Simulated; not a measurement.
# HfO2 under changes of volume

One of the cells (11.152 Å³/atom); the others are scaled copies at fixed shape and fractional positions:

```
Hf O
1.0
     0.00000    2.55750    2.55750
     2.55750    0.00000    2.55750
     2.55750    2.55750    0.00000
Hf O
1 2
Direct
  0.00000 0.00000 0.00000
  0.75000 0.75000 0.75000
  0.25000 0.25000 0.25000
```

Measurements of this composition are mostly on another form, of space group No. 14.

| Item | Value |
| --- | --- |
| Program | unnamed code |
| Functional | r2SCAN |
| Potentials or basis | all-electron LAPW, scalar-relativistic |
| Cutoff | 343 eV (chosen from the basis error) |
| Basis error allowed | 0.002 eV/atom |
| k mesh | 9 × 9 × 9 |
| Occupations | fermi-dirac, width 0.05 eV |
| Spin | no spin polarisation |

| volume (Å³/atom) | energy over the lowest point (meV/atom) | pressure (GPa) | gap on the mesh (eV) |
| --- | --- | --- | --- |
| 10.483 | 6.96 | 8.1 | 4.49 |
| 10.706 | 0.00 | 2.0 | 4.43 |
| 10.929 | 1.17 | -3.5 | 4.37 |
| 11.152 | ? | ? | ? |
| 11.375 | 24.62 | -13.0 | 4.25 |
| 11.598 | 45.50 | -17.0 | 4.20 |
| 11.821 | 71.66 | -20.5 | 4.14 |

Q: What does the run at 11.152 Å³/atom give?

A: Energy over the lowest point 9.63 meV/atom; pressure -8.5 GPa; gap on the mesh 4.31 eV.

Worked out: A Birch-Murnaghan fit of order 3 (a polynomial in V^(-2/3)) to the other rows has its minimum at 10.78 Å³/atom with B0 = V·E''(V) = 271 GPa and B' = 4.2. It gives 9.62 meV/atom at 11.152 Å³/atom, against the run's 9.63, and -dE/dV = -8.5 GPa, against -8.5. A straight line through the other rows of the gap, of slope -2.91 eV per unit of ln V, gives 4.31 eV, against the run's 4.31.

Energies are extrapolated to zero smearing.

Caveats: spin-orbit coupling is left out, which moves the levels of the heavy elements; an odd mesh through Γ misses points on the zone boundary, where band edges often lie.

Run times: 7 timed runs behind this (r2SCAN single point; inputs of 3 atoms) took 9.2 to 11 s of wall time each (median 9.4 s), on 2 threads of Arm Neoverse V2. Launch command: `dft run input.yaml --threads 2 --pin off --max-ram 6144MiB --backend cpu --events-out ev --progress --plain --runs-dir out`. The hosts were shared, so the times are rough. The program was a development build.
